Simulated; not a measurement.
ZrAu2: what changed settings do

The reference input for the program (plane-wave DFT with PAW):

```yaml
crystal:
  lattice:
    - [-1.78522135, 1.78522135, 4.41547012]
    - [1.78522135, -1.78522135, 4.41547012]
    - [1.78522135, 1.78522135, -4.41547012]
  atoms:
    - { symbol: Zr, position: [0.0, 0.0, 0.0] }
    - { symbol: Au, position: [0.66831812, 0.66831812, 0.0] }
    - { symbol: Au, position: [0.33168188, 0.33168188, 0.0] }
basis:
  ecutwfc: 420
kpoints:
  mp_grid: { grid: [6, 6, 6] }
hamiltonian:
  xc: pbe
scf:
  occupations: { method: gaussian, width: 0.1 }
output:
  forces: true
  stress: true
  eigenvalues: true
```

Command:

```bash
dft run input.yaml --threads 1 --pin off --max-ram 1331MiB --backend cpu --events-out ev --progress --plain --runs-dir out
```

The run converges in 7 SCF iterations on 30 irreducible k-points: pressure 2.39 GPa, largest force 0.022 eV/Å, no gap.

Settings here are deliberately varied, not converged. Each trial's input is given as a difference from the reference's; energies are extrapolated to zero smearing where there is one, and pressure is positive in compression.

Question: Trial 1:

```diff
 kpoints:
-  mp_grid: { grid: [6, 6, 6] }
+  mp_grid: { grid: [3, 2, 1] }
+  band_path: { path: [[0, 0, 0], [0.5, 0, 0], [0.5, 0.5, 0.5]], npoints: 8 }
+magnetization:
+  spin_polarized: true
```

How does this run end?

Answer: The run converges in 23 SCF iterations on 4 irreducible k-points: energy 153 meV per atom above the reference, pressure 2.00 GPa, largest force 0.335 eV/Å, no gap, cell moment 0.28 μB. It warns that no starting moments were given; that the mesh lowers the symmetry.

Question: Trial 2:

```diff
 kpoints:
-  mp_grid: { grid: [6, 6, 6] }
+  mp_grid: { grid: [4, 4, 4] }
 scf:
+  mixing: { algorithm: msr1, ndim: 2, preconditioner: none }
+  eigensolver: { mixed_precision: false }
+  max_iter: 74
```

How does this run end?

Answer: The run converges in 12 SCF iterations on 13 irreducible k-points: energy 11.2 meV per atom above the reference, pressure 2.53 GPa, largest force 0.040 eV/Å, no gap.

Question: Trial 3:

```diff
 hamiltonian:
-  xc: pbe
+  xc: pbesol
 scf:
-  occupations: { method: gaussian, width: 0.1 }
+  occupations: { method: gaussian, width: "0.005 Ry" }
```

What does the program give?

Answer: The run converges in 6 SCF iterations on 30 irreducible k-points: pressure -4.35 GPa, largest force 0.017 eV/Å, no gap.

Question: Trial 4:

```diff
 basis:
-  ecutwfc: 420
+  ecutwfc: 60
 scf:
+  lower_state_search: "off"
+  mixing: { beta: 0.042, ndim: 6 }
+  initial_density: { chi_scale: 0, normalization: atom }
+  max_iter: 75
```

What happens?

Answer: The run converges in 10 SCF iterations on 30 irreducible k-points: energy 473 eV per atom above the reference, pressure -4274 GPa (unreliable at so low a cutoff), largest force 9.307 eV/Å (unreliable too), no gap. It warns that the cutoff lies under the recommended one, 420 eV for these potentials.

Question: Trial 5:

```diff
 basis:
-  ecutwfc: 420
+  ecutwfc: 40
 kpoints:
-  mp_grid: { grid: [6, 6, 6] }
+  mp_grid: { grid: [4, 4, 4], shift: [0.44, 0.64, 0.39] }
 hamiltonian:
+  dispersion: rvv10
 scf:
+  max_iter: 86
```

How does this run end?

Answer: The program refuses the input:

```text
Error: inconsistent input (hamiltonian.dispersion, hamiltonian.xc): `dispersion: rvv10` has no transferable b for PBE exchange — Sabatini et al. (2013) fitted b=6.3 to rPW86, and the PBE refits of Peng & Perdew (2017) are task-dependent (b=6.6 S22 / b=10.0 layered). Use `xc: {exchange: rpw86 …
```

Next try, with these keys changed back:

```diff
 hamiltonian:
-  dispersion: rvv10
```

The run converges in 10 SCF iterations on 64 irreducible k-points: energy 761 eV per atom above the reference, pressure -4718 GPa (unreliable at so low a cutoff), largest force 20.679 eV/Å (unreliable too), no gap. It warns that the cutoff lies under the recommended one, 420 eV for these potentials; that the mesh lowers the symmetry.

Question: Trial 6:

```diff
 basis:
+  xc_grid: 0
 kpoints:
-  mp_grid: { grid: [6, 6, 6] }
+  mp_grid: { grid: [4, 4, 4] }
 scf:
+  mixing: { beta: 0.9, preconditioner: none }
+  max_iter: 79
```

How does this run end?

Answer: The program refuses the input:

```text
Error: YAML parse error: error: line 12 column 12: basis.xc_grid: `0` is not a whole number from 1 to 63 (the points along each axis for each point of the dense box); leave the key out and the level goes by the root key accuracy, what the run computes, its functional and its kind of files
```

Next try, with these keys changed back:

```diff
 basis:
-  xc_grid: 0
```

The run converges in 7 SCF iterations on 13 irreducible k-points: energy 11.2 meV per atom above the reference, pressure 2.53 GPa, largest force 0.040 eV/Å, no gap.

Question: Trial 7:

```diff
 kpoints:
-  mp_grid: { grid: [6, 6, 6] }
+  mp_grid: { grid: [3, 4, 2], shift: [0.66, 0.46, 0.21] }
```

What happens?

Answer: The run converges in 7 SCF iterations on 24 irreducible k-points: energy 11.6 meV per atom above the reference, pressure 2.39 GPa, largest force 0.048 eV/Å, no gap. It warns that the mesh lowers the symmetry.

Question: Trial 8:

```diff
 basis:
-  ecutwfc: 420
+  ecutwfc: 180
 scf:
-  occupations: { method: gaussian, width: 0.1 }
+  occupations: { method: fermi_dirac, width: 0.12 }
+  mixing: { beta: 0.2, ndim: 3, preconditioner: ldos }
+  initial_density: { chi_scale: 0, normalization: atom }
+  max_iter: 62
 output:
-  forces: true
+  forces: false
```

What does the program give?

Answer: The run converges in 10 SCF iterations on 30 irreducible k-points: energy 13.84 eV per atom above the reference, pressure 1.40 GPa (unreliable at so low a cutoff), no gap. It warns that the cutoff lies under the recommended one, 420 eV for these potentials; that the model core charge isn't resolved on the dense grid.

Question: Trial 9:

```diff
 crystal:
   atoms:
-    - { symbol: Zr, position: [0.0, 0.0, 0.0] }
+    - { symbol: Zr, position: [0.0, 0.0, 0.0], spin: 1.0 }
 basis:
-  ecutwfc: 420
+  ecutwfc: "14 Ha"
 hamiltonian:
+  hubbard: { sites: [{ species: Au, l: d, u_eff: 4.1 }] }
 scf:
+  lower_state_search: "off"
+  max_iter: 90
 output:
+  populations: true
+magnetization:
+  spin_polarized: false
```

What does the program give?

Answer: The program refuses the input:

```text
Error: inconsistent input (magnetization.spin_polarized): false but per-atom `spin:`, `per_species`, `initial_magnetization`, `magnetic_field`, or `spin_locking` is set
```

Next try, with these keys changed back:

```diff
 crystal:
   atoms:
-    - { symbol: Zr, position: [0.0, 0.0, 0.0], spin: 1.0 }
+    - { symbol: Zr, position: [0.0, 0.0, 0.0] }
 scf:
-  lower_state_search: "off"
 output:
-  populations: true
-magnetization:
-  spin_polarized: false
```

The run converges in 9 SCF iterations on 30 irreducible k-points: pressure 6.06 GPa, largest force 0.100 eV/Å, no gap. It warns that the cutoff lies under the recommended one, 420 eV for these potentials; that the count of filled bands differs between k-points. Under a U the state reached may not be the lowest.

Question: Trial 10:

```diff
 kpoints:
-  mp_grid: { grid: [6, 6, 6] }
+  mp_grid: { grid: [6, 6, 1] }
 scf:
-  occupations: { method: gaussian, width: 0.1 }
+  occupations: { method: tetrahedron }
+accuracy: high
```

What does the program give?

Answer: The run converges in 9 SCF iterations on 13 irreducible k-points: energy 125 meV per atom above the reference, pressure 0.85 GPa, largest force 0.240 eV/Å, no gap. It warns that the printed bands weren't solved further after the SCF; that the mesh lowers the symmetry; that forces and stress under tetrahedra may miss the energy's slope.

Wall-clock times with 3 atoms in the input, where recorded: PBE single point (9 runs), 2.2 to 11 s each; PBEsol single point, 5.9 s; PBE+U single point, 11 s. They ran on one thread (processor not recorded). This isn't a like-for-like benchmark. The program was a development build.
